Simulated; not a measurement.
**Varying the input for Hg**

All trials start from this input:

```yaml
crystal:
  lattice:
    - [4.5400020208, 0.0, 0.0]
    - [-2.2700010104, 3.9317570832, 0.0]
    - [0.0, 0.0, 3.87]
  atoms:
    - { symbol: Hg, position: [0.3333333333, 0.6666666667, 0.5] }
    - { symbol: Hg, position: [0.0, 0.0, 0.0] }
    - { symbol: Hg, position: [0.6666666667, 0.3333333333, 0.5] }
basis:
  ecutwfc: 420
kpoints:
  mp_grid: { grid: [6, 6, 6] }
hamiltonian:
  xc: pbe
scf:
  occupations: { method: gaussian, width: 0.1 }
output:
  forces: true
  stress: true
  eigenvalues: true
```

Command:

```bash
dft run input.yaml --threads 1 --pin off --max-ram 1331MiB --backend cpu --events-out ev --progress --plain --runs-dir out
```

The run converges in 7 SCF iterations on 28 irreducible k-points: pressure 12.99 GPa, no gap.

The inputs are trials, many of them unsound on purpose. Their numbers show the effect of the settings and aren't properties of the material. Each trial's input is given as a difference from the reference's; energies are extrapolated to zero smearing where there is one, and pressure is positive in compression. Charged cells sit in a uniform background, and their pressures hang on that convention.

Question: Trial 1:

```diff
 kpoints:
-  mp_grid: { grid: [6, 6, 6] }
+  mp_grid: { grid: [6, 6, 4] }
```

What does the program give?

Answer: The run converges in 6 SCF iterations on 21 irreducible k-points: energy 4.96 meV per atom below the reference, pressure 12.84 GPa, no gap.

Question: Trial 2:

```diff
 crystal:
+  symmetry: { detect: false }
 basis:
-  ecutwfc: 420
+  ecutwfc: 260
 kpoints:
-  mp_grid: { grid: [6, 6, 6] }
+  mp_grid: { grid: [3, 3, 4] }
 scf:
-  occupations: { method: gaussian, width: 0.1 }
+  occupations: { method: methfessel_paxton, width: 0.19 }
```

How does this run end?

Answer: The run converges in 7 SCF iterations on 19 irreducible k-points: energy 947 meV per atom above the reference, pressure 11.84 GPa, no gap. It warns that the cutoff lies under the recommended one, 420 eV for these potentials.

Question: Trial 3:

```diff
 basis:
-  ecutwfc: 420
+  ecutwfc: 430
 kpoints:
+  band_path: { path: [VBM, CBM], npoints: 5 }
```

How does this run end?

Answer: The run converges in 7 SCF iterations on 28 irreducible k-points: energy 0.32 meV per atom below the reference, pressure 12.99 GPa, no gap.

Question: Trial 4:

```diff
 hamiltonian:
-  xc: pbe
+  xc: 3
+  dispersion: d3bj
 scf:
-  occupations: { method: gaussian, width: 0.1 }
+  occupations: { method: cold, width: 0.069 }
+  n_extra_bands: 30
+  max_iter: 80
+  convergence: { dr2_threshold: "1e-11 eV" }
```

How does this run end?

Answer: The program refuses the input:

```text
Error: YAML parse error: error: line 15 column 7: hamiltonian.xc: expected a functional name (`lda`, `pbe`, `pbesol`, `rpbe`, `revpbe`, `blyp`, `pbe0`, `revpbe0`, `b3lyp`, `b3lyp5`, `hse06`, `wpbeh`, `hiss`, `lc_wpbe`, `cam_b3lyp`, `hf`, `r2scan` …), a composition map {exchange, correlation, exx} …
```

Next try, with these keys changed back:

```diff
 hamiltonian:
-  xc: 3
+  xc: pbe
```

The run converges in 10 SCF iterations on 28 irreducible k-points: pressure 9.85 GPa, no gap.

Question: Trial 5:

```diff
+total_charge: -2
 scf:
+  max_iter: 40
```

What happens?

Answer: The run converges in 9 SCF iterations on 28 irreducible k-points: pressure 24.06 GPa (with the neutralising background of the charged cell), no gap.

Question: Trial 6:

```diff
 basis:
-  ecutwfc: 420
+  ecutwfc: "21 Ry"
 kpoints:
+  band_path: { path: [[0, 0, 0], [0.5, 0, 0], [0.5, 0.5, 0.5]], npoints: 4 }
 scf:
+  lower_state_search: "off"
 output:
-  eigenvalues: true
+  eigenvalues: false
```

What does the program give?

Answer: The run converges in 7 SCF iterations on 28 irreducible k-points: energy 268 meV per atom above the reference, pressure 13.36 GPa. It warns that the cutoff lies under the recommended one, 420 eV for these potentials.

Question: Trial 7:

```diff
 basis:
+  ecutrho_ratio: 4
 kpoints:
-  mp_grid: { grid: [6, 6, 6] }
+  mp_grid: { grid: [3, 3, 4] }
+  band_path: { path: [VBM, CBM], npoints: 5 }
 hamiltonian:
-  xc: pbe
+  xc: blyp
 scf:
-  occupations: { method: gaussian, width: 0.1 }
+  occupations: { method: gaussian, width: 0.0077 }
+  n_extra_bands: 8
```

What does the program give?

Answer: The run converges in 7 SCF iterations on 9 irreducible k-points: pressure 19.06 GPa, no gap.

Wall time of the runs with 3 atoms in the input, where recorded: PBE single point (6 runs), 1.2 to 7 s each; PBE+D3(BJ) single point, 3.9 s; BLYP single point, 5.2 s. They ran on one thread (processor not recorded). Each time covers all that its run computed. The program was a development build.
